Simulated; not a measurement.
# Molecular dynamics of ThTi2O6

The computed numbers are results of PBE, scalar-relativistic (no spin polarisation) in a plane-wave PAW code at 420 eV, 4×4×3 k-mesh, Gaussian smearing of 0.05 eV; PAW files: the program's generated set soft_2.

The chain of runs began from a cell as deposited in COD, expanded in volume.

A 1×1×1 supercell of the relaxed crystal (9 atoms) starts from its ideal positions with Maxwell–Boltzmann velocities for 600 K; NVT with a Nosé–Hoover thermostat, time step 1.5 fs.

```xyz
9
Lattice="4.973 -1.920 -0.011 4.973 1.920 -0.011 -3.451 0.000 6.190" Properties=species:S:1:pos:R:3 pbc="T T T"
Th    0.000    0.000    0.000
Ti    6.835    0.000    2.412
Ti   -0.339    0.000    3.756
O     1.374    0.000    2.499
O     5.122    0.000    3.669
O     8.626    0.000    1.900
O    -2.130    0.000    4.268
O     6.132    0.000    0.664
O     0.364    0.000    5.504
```

Q: How do temperature, potential energy and pressure develop over the first steps?

A: Kinetic energy flows into the lattice: the temperature goes from 600 K to a minimum of 202 K at 31.5 fs and stands at 339 K after 45 fs, with the potential energy 33 meV/atom over the start. Starting from the bottom of their wells, the modes swing together and trade kinetic for potential energy, and the thermostat adds or takes energy besides: kinetic plus potential energy has changed by 3 meV/atom at the last step. The run is far too short for thermal averages. The temperature counts 3N − 3 degrees of freedom, and the pressure holds the kinetic part.

```csv
t (fs),T (K),E_pot − E_pot(0) (meV/atom),P (GPa),rms shift (Å),drift of the conserved energy (meV/atom)
0.0,600,0.0,0.62,0.000,0.00
1.5,590,1.2,0.87,0.013,0.01
3.0,560,4.6,1.16,0.025,0.03
4.5,515,9.8,1.45,0.038,0.07
6.0,459,16.3,1.74,0.049,0.12
7.5,399,23.3,2.01,0.060,0.16
9.0,341,30.0,2.22,0.069,0.21
10.5,292,35.7,2.36,0.078,0.24
12.0,256,39.9,2.43,0.086,0.25
13.5,233,42.5,2.42,0.092,0.24
15.0,224,43.6,2.35,0.098,0.22
16.5,224,43.6,2.22,0.103,0.19
18.0,231,42.8,2.05,0.107,0.15
19.5,238,42.0,1.87,0.111,0.13
21.0,244,41.3,1.68,0.114,0.11
22.5,246,41.3,1.49,0.117,0.11
24.0,242,41.8,1.33,0.119,0.12
25.5,234,42.8,1.19,0.121,0.13
27.0,223,44.1,1.06,0.123,0.15
28.5,213,45.5,0.96,0.124,0.17
30.0,205,46.5,0.87,0.125,0.19
31.5,202,46.9,0.80,0.125,0.20
33.0,206,46.6,0.74,0.125,0.20
34.5,217,45.4,0.68,0.124,0.20
36.0,234,43.6,0.64,0.123,0.18
37.5,256,41.2,0.61,0.122,0.16
39.0,281,38.6,0.60,0.120,0.14
40.5,304,36.1,0.61,0.118,0.12
42.0,323,34.2,0.65,0.117,0.10
43.5,335,33.0,0.72,0.115,0.09
45.0,339,32.7,0.81,0.113,0.10
```

Positions (Å) and forces (eV/Å) at t = 33.0 fs:

```xyz
9
Lattice="4.973 -1.920 -0.011 4.973 1.920 -0.011 -3.451 0.000 6.190" Properties=species:S:1:pos:R:3:forces:R:3 pbc="T T T"
Th   -0.018   -0.031   -0.007    0.598    1.524    0.458
Ti    6.868    0.045    2.415    0.063    0.080   -0.667
Ti   -0.367   -0.095    3.759   -0.054    1.523    0.338
O     1.448    0.101    2.536   -0.233   -0.043    0.124
O     5.109    0.119    3.602    0.013   -1.215    0.399
O     8.705   -0.021    1.940   -0.740    0.188    0.567
O    -2.168    0.179    4.351    0.900   -0.496   -1.226
O     6.228    0.115    0.609    0.226   -0.509    1.040
O     0.403    0.112    5.552   -0.773   -1.051   -1.033
```

 Spin–orbit coupling, which matters for such heavy elements, is left out.

The run behind this (9 atoms in its input) took 53 s (wall time) on 8 threads (processor not recorded). Launch command: `dft run input.yaml --threads 8 --pin off --max-ram 12288MiB --backend cpu --events-out ev --progress --plain --runs-dir out`. The program was a development build.
